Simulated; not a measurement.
# ZrO2 with a defect (Ge on a Zr site): a single-point run

The task is a single point on ZrO2 with a defect (Ge on a Zr site) that gives the gradients at the nuclei.

The COD entry's cell or inner coordinates are ideal or old and differ from later refinements, so a difference from it is no clean test against experiment.

Method: Kohn-Sham DFT, with the functional, basis and potentials that each input names.

1 further run of the same task is left out (it didn't finish).

**1. The system as given**

Symmetry: Fm-3m, No. 225, cubic system. Conventional cell: a = 10.140 Å, b = 10.140 Å, c = 10.140 Å, α = 90.00°, β = 90.00°, γ = 90.00°. Around Ge (site symmetry m-3m) lie 8 O at 2.20 Å. Zr (site symmetry mmm) has 8 O at 2.20 Å as nearest neighbours. Zr (site symmetry m-3m) has 8 O at 2.20 Å as nearest neighbours. O (site symmetry 3m) has 1 Ge at 2.20 Å and 3 Zr at 2.20 Å as nearest neighbours. O (site symmetry 3m) is surrounded by 4 Zr at 2.20 Å.

Coordinates:

```
Ge Zr O
1.0
     0.00000    5.07000    5.07000
     5.07000    0.00000    5.07000
     5.07000    5.07000    0.00000
Ge Zr O
1 7 16
Direct
  0.00000 0.00000 0.00000
  0.00000 0.00000 0.50000
  0.00000 0.50000 0.00000
  0.00000 0.50000 0.50000
  0.50000 0.00000 0.00000
  0.50000 0.00000 0.50000
  0.50000 0.50000 0.00000
  0.50000 0.50000 0.50000
  0.12500 0.12500 0.12500
  0.12500 0.12500 0.62500
  0.12500 0.62500 0.12500
  0.12500 0.62500 0.62500
  0.62500 0.12500 0.12500
  0.62500 0.12500 0.62500
  0.62500 0.62500 0.12500
  0.62500 0.62500 0.62500
  0.37500 0.37500 0.37500
  0.37500 0.37500 0.87500
  0.37500 0.87500 0.37500
  0.37500 0.87500 0.87500
  0.87500 0.37500 0.37500
  0.87500 0.37500 0.87500
  0.87500 0.87500 0.37500
  0.87500 0.87500 0.87500
```

**2. Running it**

File input.yaml:

```yaml
crystal:
  lattice:
    - [0.0, 5.07, 5.07]
    - [5.07, 0.0, 5.07]
    - [5.07, 5.07, 0.0]
  atoms:
    - { symbol: Ge, position: [0.0, 0.0, 0.0] }
    - { symbol: Zr, position: [0.0, 0.0, 0.5] }
    - { symbol: Zr, position: [0.0, 0.5, 0.0] }
    - { symbol: Zr, position: [0.0, 0.5, 0.5] }
    - { symbol: Zr, position: [0.5, 0.0, 0.0] }
    - { symbol: Zr, position: [0.5, 0.0, 0.5] }
    - { symbol: Zr, position: [0.5, 0.5, 0.0] }
    - { symbol: Zr, position: [0.5, 0.5, 0.5] }
    - { symbol: O, position: [0.125, 0.125, 0.125] }
    - { symbol: O, position: [0.125, 0.125, 0.625] }
    - { symbol: O, position: [0.125, 0.625, 0.125] }
    - { symbol: O, position: [0.125, 0.625, 0.625] }
    - { symbol: O, position: [0.625, 0.125, 0.125] }
    - { symbol: O, position: [0.625, 0.125, 0.625] }
    - { symbol: O, position: [0.625, 0.625, 0.125] }
    - { symbol: O, position: [0.625, 0.625, 0.625] }
    - { symbol: O, position: [0.375, 0.375, 0.375] }
    - { symbol: O, position: [0.375, 0.375, 0.875] }
    - { symbol: O, position: [0.375, 0.875, 0.375] }
    - { symbol: O, position: [0.375, 0.875, 0.875] }
    - { symbol: O, position: [0.875, 0.375, 0.375] }
    - { symbol: O, position: [0.875, 0.375, 0.875] }
    - { symbol: O, position: [0.875, 0.875, 0.375] }
    - { symbol: O, position: [0.875, 0.875, 0.875] }
kpoints:
  mp_grid: { grid: [3, 3, 3] }
scf:
  occupations: { method: fermi_dirac, width: 0.01 }
hamiltonian:
  xc: pbe
  pseudopotentials: { kind: nc }
output:
  forces: true
  stress: true
  populations: true
  efg:
    quadrupole_moments_barn: { Ge: -0.196, Zr: -0.176, O: -0.02558 }
    contact_densities: true
basis:
  ecutrho_ratio: 6
```

On the command line:

```sh
$ dft run input.yaml --threads 1 --pin off --max-ram 2560MiB --backend cpu --events-out ev --progress --plain --runs-dir out
```

The log of the run:

```text
Error: output.efg without hamiltonian.pseudopotentials.kind: paw|paw_fr|all_electron or hamiltonian.pseudopotentials.kind: all_electron — the all-electron EFG reconstruction needs the PAW one-centre densities; drop the efg request, or set kind: paw (paw_fr under spin-orbit coupling) (under a functional that reads the kinetic-energy density, kind: paw is refused in some combinations and carries risks of its own in the rest: see hamiltonian.xc for the refusals and hamiltonian.pseudopotentials.kind for the risks, both in the input reference; kind: paw is refused beside gw.static_remainder)
```

Wall time 0.01 s (1 thread of Arm Neoverse V1, shared host); peak memory 0.06 GiB.

**3. What went wrong**

Nothing was computed: the input was turned down at the start. The line that matters: «output.efg without hamiltonian.pseudopotentials.kind: paw|paw_fr|all_electron or hamiltonian.pseudopotentials.kind: all_electron — the all-electron EFG reconstruction needs the PAW one-centre densities; drop the efg request ...»

In the input, hamiltonian.pseudopotentials.kind is nc. What was asked isn't available in this combination.

Remedy: set hamiltonian.pseudopotentials.kind to paw.

**4. Second try**

Other changes include basis.ecutrho_ratio.

input.yaml: that of step 2 with these lines changed.

```diff
@@ -36,3 +36,3 @@
   xc: pbe
-  pseudopotentials: { kind: nc }
+  pseudopotentials: { kind: paw }
 output:
@@ -44,3 +44 @@
     contact_densities: true
-basis:
-  ecutrho_ratio: 6
```

On the command line:

```sh
$ dft run input.yaml --threads 1 --pin off --max-ram 2560MiB --backend cpu --events-out ev --progress --plain --runs-dir out
```

Excerpt of the output:

```text
[...]
Basis set: ecut = 420 eV, 5029 PW (Γ), exchange–correlation on 96×96×96 points (8 copies of the dense FFT grid, shifted against one another)
[...]
k-points: 4 of 27
[...]
SCF iter   1: F=—  HF=-42693.606787 eV  |F-HF|=—  |Δ(HF+E_count)|=         —  Δρ=3.98e-3  dr2=2.84e-2  ethr=1.77e-3  ⟨swp⟩=5.8  Hψ=1745  notcnv=0  defer=34
preconditioner: auto → Resta (q_TF=auto, 2.597 Å⁻¹)  ε∞=4.3  [insulator: Δε(μ)=0.943 eV  Ē_g=16.987 eV  σ=0.010 eV  W_gap=1.00  n_scr=64 (ndim 8)  ℏωp=30.9 eV  f_vac=0.028  D(μ)=0.00/eV (n_scr^D=0)  ε∞_Penn≈4.3]
SCF iter   2: F=—  HF=-42693.601154 eV  |F-HF|=—  |Δ(HF+E_count)|=   5.63e-3  Δρ=1.78e-3  dr2=3.74e-3  ethr=1.46e-5  ⟨swp⟩=2.0  Hψ=970  notcnv=0  defer=74
[...]
SCF iter   7: F=—  HF=-42693.601204 eV  |F-HF|=—  |Δ(HF+E_count)|=   1.87e-7  Δρ=9.27e-6  dr2=1.54e-7  ethr=1.16e-9  ⟨swp⟩=2.0  Hψ=686  notcnv=0  defer=74
SCF iter   8: F=-42693.601204 eV  HF=-42693.601204 eV  |F-HF|=2.64e-8  |Δ(HF+E_count)|=   1.47e-7  Δρ=3.37e-6  dr2=2.72e-8  ethr=5.15e-11  ⟨swp⟩=11.5  Hψ=2048  notcnv=0
[...]
SCF converged after 8 iterations
Free energy (F): -42693.601204 eV
[...]
E sigma→0 (E₀):  -42693.601204 eV
Fermi energy:    12.401108 eV
[...]
  P = ⅓ Tr σ = 3.6489 GPa (36.489 kbar)
[...]
```

Run time: 21 s. Hardware: 1 thread of Arm Neoverse V1, shared host; peak memory 0.66 GiB.

Site by site (atoms counted from 1):

| site | atoms | distance from the defect (Å) | V_zz (10²¹ V/m²) | η | C_Q (MHz) |
| --- | --- | --- | --- | --- | --- |
| Ge | 1 | 0.00 | 0.00 | – | 0 (⁷³Ge) |
| O9 | 9, 10, 11, 13, … | 2.20 | 4.72 | 0.00 | -2.92 (¹⁷O) |
| Zr2 | 2, 3, 4, 5, … | 3.59 | -1.57 | 0.11 | 6.69 (⁹¹Zr) |
| O12 | 12, 14, 15, 16, … | 4.20 | 0.92 | 0.00 | -0.572 (¹⁷O) |
| Zr8 | 8 | 5.07 | 0.00 | – | 0 (⁹¹Zr) |

C_Q = eQV_zz/h, which is 24.18 MHz for Q = 1 b and V_zz = 10²¹ V/m²; η = (V_xx − V_yy)/V_zz. Nuclear quadrupole moments: year-2017 set (Pyykkö).

**5. Outcome**

| quantity | value |
| --- | --- |
| first try | refused |
| cause | not implemented for this set-up |
| second try | converged, 8 SCF cycles |
| energy (zero set by the potentials) | -42693.6012 eV |
| pressure | 3.65 GPa |
| gap on the mesh | 0.91 eV |
| largest force | 0.877 eV/Å |
| largest V_zz in size | 4.72 × 10²¹ V/m² at O9 |

With the input mended the run converges in 8 SCF cycles. The largest force in the second run is 0.877 eV/Å, so the atoms are not at their relaxed places.

The gaps are Kohn-Sham values of a semilocal functional, not quasiparticle or optical gaps. Such gaps usually fall short of the measured ones.
